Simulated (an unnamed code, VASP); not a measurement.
**One calculation of AlN, two programs**

```
Al N
1.0
     3.11300    0.00000    0.00000
    -1.55650    2.69594    0.00000
     0.00000    0.00000    4.98100
Al N
2 2
Cartesian
  0.0000 1.7973 0.0000
  1.5565 0.8986 2.4905
  0.0000 1.7973 1.8928
  1.5565 0.8986 4.3833
```

Alike in both runs: task relaxation of cell and atoms; functional PBEsol; k mesh 12 × 12 × 6; occupations gaussian, width 0.02 eV; no spin polarisation.

```csv
,VASP,unnamed code
version,VASP 6.6.1,unnamed code
potentials or method,"VASP PAW PBE potentials, release 64 (Al, N)","scalar-relativistic, plane waves, PAW"
plane-wave cutoff (eV),600,420
valence electrons in the cell,16,16
```

```csv
,VASP,unnamed code,unnamed code less VASP
"gap on the k mesh at the Fermi level, each at its own relaxed structure (eV)",4.12,4.09,-0.024
relaxed volume (Å³/atom),10.45,10.46,+0.008
relaxed cell length with the largest relative difference (Å),3.113,3.114,+0.0008
```

Caveats: the PAW data sets were made with another functional, which shifts forces and pressure a little (VASP). A k mesh can miss the band edges.
